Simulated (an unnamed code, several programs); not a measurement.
CaSnF6 (Fm-3m) from a database of computed structures, relaxed with PBE in the unnamed code (plane waves, PAW): it is cubic, Fm-3m (No. 225); conventional cell a = 8.526 Å, 19.37 Å³ an atom. Ca has 6 F at 2.27 Å; Sn has 6 F at 1.99 Å; F has 1 Sn at 1.99 Å and 1 Ca at 2.27 Å. The cell was then scaled with its shape and fractional coordinates held, which makes it stiffer than a relaxed compression. No spin polarisation and no zero-point or thermal motion.

```tsv
V (Å³/atom)	E (meV/atom)
18.206	17.80
19.368	0.00
19.949	3.53
20.530	13.93
```

(1) Pass a cubic E = c₀ + c₁u + c₂u² + c₃u³, with u = V − 19.513 Å³, through these points.

(2) Where is the minimum, and what bulk modulus follows?

(3) Predict the energy and the pressure at the withheld volume, 18.787 Å³.

Answers

(1) c₀ = 0.18, c₁ = +2.904, c₂ = 11.357, c₃ = -0.9029 (meV and Å³).

(2) dE/du = 0 at u = -0.126, so V₀ = 19.39 Å³. B = V₀ d²E/dV² = 19.39 × (2c₂ + 6c₃u) = 19.39 × 23.396 = 454 meV/Å³, and 1 meV/Å³ is 0.16022 GPa: 73 GPa. A third-order Birch-Murnaghan fit to all five points gives 19.38 Å³ and 72 GPa.

(3) With u = -0.726: E ≈ 4.40 meV and P = −dE/dV ≈ +2.41 GPa. The run gives 4.19 meV and, from its stress, +2.40 GPa.

Timing: 5 of the runs behind this (PBE single point; inputs of 8 atoms) took 1.6 to 1.7 s of wall time each (median 1.6 s), on 2 threads of Arm Neoverse V2. Launch command: `dft run input.yaml --threads 2 --pin off --max-ram 3686MiB --backend cpu --events-out ev --progress --plain --runs-dir out`. The hosts were shared, and the unnamed code was a development build.
